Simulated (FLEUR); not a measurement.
The system is TaCuN2.

```xyz
4
Lattice="1.5680 0.9053 5.8127 -1.5680 0.9053 5.8127 0.0000 -1.8106 5.8127" Properties=species:S:1:pos:R:3 pbc="T T T"
Ta    0.0000    0.0000    8.7190
Cu    0.0000    0.0000    0.0000
N     0.0000    0.0000   15.3629
N     0.0000    0.0000    2.0751
```

Base run:

```yaml
Program: FLEUR MaX-R8.1 (later development tree)
Functional: LDA
Potentials_or_basis: all-electron
Basis: FLAPW
Kmax: 5.41 1/bohr
k_mesh: 10 × 10 × 10
Occupations: fermi-dirac, width 0.05 eV
Spin: no spin polarisation
```

Its results: band gap on the k mesh 0.91 eV, indirect (least direct gap 1.37 eV).

Problem. The run is repeated on the same cell with these changes: functional from LDA to r2SCAN. What comes out?

Solution. Band gap on the k mesh 1.32 eV, indirect (least direct gap 1.67 eV).

r2SCAN gives the wider gap, since meta-GGAs in the generalised Kohn-Sham scheme recover part of the derivative discontinuity.

Caveats: spin-orbit coupling is left out, which moves the levels of the heavy elements; the mesh misses the band edges, which the band path finds closer together (some runs); the meta-GGA is that of a development version, with a GGA for the radial functions and cores and without core tails (some runs).

Not every run made on this cell is shown here.

Wall time of the runs with 4 atoms in the input: LDA band structure, 2.9 min on 4 MPI ranks of AMD EPYC 9R45 (Zen 5); r2SCAN band structure, 7.6 min on 4 MPI ranks of Arm Neoverse V1. Launch command: `inpgen -f crystal.txt -profile fastHighL; mpirun -n 4 fleur_MPI -pe_per_kpt 1; mpirun -n 4 fleur_MPI -pe_per_kpt 1 (bands)`. Each time covers all that its run computed. The hosts were shared, so the times are rough.
